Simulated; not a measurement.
## Calculated with an electronic-structure code: Br, settings compared

Run with:

```bash
dft run input.yaml --threads 1 --pin off --max-ram 2560MiB --backend cpu --events-out ev --progress --plain --runs-dir out
```

input.yaml:

```yaml
crystal:
  lattice:
    - [3.299524, 2.244733, 0.0]
    - [3.299524, -2.244733, 0.0]
    - [0.0, 0.0, -8.735961]
  atoms:
    - { symbol: Br, position: [0.139, 0.861, 0.8886] }
    - { symbol: Br, position: [0.361, 0.639, 0.3886] }
    - { symbol: Br, position: [0.861, 0.139, 0.1114] }
    - { symbol: Br, position: [0.639, 0.361, 0.6114] }
  symmetry: { tolerance: 0.0003 }
kpoints:
  mp_grid: { grid: [5, 5, 2], shift: [0, 0, 0] }
magnetization:
  spin_polarized: false
scf:
  occupations: { method: fermi_dirac }
hamiltonian:
  pseudopotentials: { kind: paw }
  xc: r2scan
basis:
  ecutwfc: 500
output:
  forces: true
  stress: true
  eigenvalues: true
```

Origin of the cell: a database entry, scaled a little.

The smearing width isn't typed, so it takes its default of 0.1 eV.

Output of this run (shortened):

```
SCF iter   1: F=—  HF=-11171.373231 eV  Δρ=2.96e-3  dr2=7.45e-3  dr2_τ=3.40e-2
SCF iter   2: F=—  HF=-11171.388258 eV  Δρ=1.56e-3  dr2=2.11e-3  dr2_τ=4.50e-5
SCF iter   3: F=—  HF=-11171.388452 eV  Δρ=1.80e-4  dr2=3.16e-5  dr2_τ=3.81e-6
SCF iter   4: F=—  HF=-11171.388516 eV  Δρ=6.64e-5  dr2=5.01e-6  dr2_τ=2.00e-7
SCF iter   5: F=-11171.388522 eV  HF=-11171.388522 eV  Δρ=6.86e-6  dr2=5.95e-8  dr2_τ=1.09e-8
SCF iter   6: F=-11171.388522 eV  HF=-11171.388522 eV  Δρ=1.81e-6  dr2=5.18e-9  dr2_τ=2.16e-10
SCF 1 converged in 6 iterations: F = -11171.388522 eV  dr2 = 5.18e-9
SCF converged after 6 iterations
Free energy (F): -11171.388522 eV
Harris-Foulkes:  -11171.388522 eV  (|F-HF|=6.10e-9)
Internal energy: -11171.388467 eV  (E = F + TS)
E sigma→0 (E₀):  -11171.388494 eV
Entropy (-TS):   -0.000056 eV (-0.014 meV/atom)
Fermi energy:    2.640158 eV
--- Per-component energies (eV) ---
  E_band       = -116.292660
  E_kinetic    = 529.142996
  E_local      = -901.838177  (includes V_loc(G=0)·N_el)
  E_nonlocal   = 279.649297
  E_hartree    = 224.094248
  E_xc         = -996.640516
  E_vxc        = -450.077168  (∫ρ·V_xc dr)
  E_paw        = -9082.269002  (= ΣΔE_a)
  E_vpaw       = -44.235067  (= ΣTr[D̂ρ^β])
  E_aug_tail   = -0.000000  (compensation charges beyond the density's cutoff)
  E_vtau       = 22.876688  (kinetic-family band-sum trace: ∫τ·v_τ [+ j·A + Jᵃ·Aᵃ] dr)
  E_ewald      = -1222.894537
  E_core_change = -0.632775  (= ΣΔE_core)
  E_smearing   = -0.000056  (= −TS)
  Σ components = -11171.388522   (vs F -11171.388522, Δ=0.00e0)
--- Forces (eV/Å), atoms counted from 1 ---
  atom   1  Br     0.000000     0.115448     0.288773
  atom   2  Br     0.000000    -0.115448     0.288773
  atom   3  Br     0.000000    -0.115448    -0.288773
  atom   4  Br     0.000000     0.115448    -0.288773
  max |Σ_I F_I| component: 5.55e-17 eV/Å
--- Stress (GPa, compression-positive) ---
        0.757771       0.000000       0.000000
        0.000000       0.216916       0.000000
        0.000000       0.000000       0.673738
  P = ⅓ Tr σ = 0.5495 GPa (5.495 kbar)
```

The same input was run again with these changes:

1. `scf.algorithm` default → density_mixing
2. `hamiltonian.dispersion` default → d3bjatm
3. `basis.ecutwfc` 500 → "44.1 Ry"; `hamiltonian.dispersion` default → d4; `scf.occupations.width` default → 0.2
4. `scf.mixing` default → { algorithm: anderson, beta: 0.001, ndim: 1 }; `scf.max_iter` default → 60

```tsv
run	end	SCF iterations	P (GPa)	max force component (eV/Å)	moment (μB)	ΔE(σ→0) (meV/atom)
base	converged	6	0.55	0.289	–	0
1	converged	6	0.55	0.289	–	0.00
2	converged	6	0.10	0.288	–	–
3	converged	6	0.15	0.300	–	–
4	converged	36	0.55	0.289	–	0.00
```

Energies are compared only where functional, datasets, charge and starting cell are the same.

Not properties of the system: run 3 (too coarse or loose: `scf.occupations.width` = 0.2).

Run 3: wide smearing.

Time of the base run: 5.7 s on 1 thread of Arm Neoverse V2, on a shared host, peak memory 0.58 GiB, from the program's own first density.
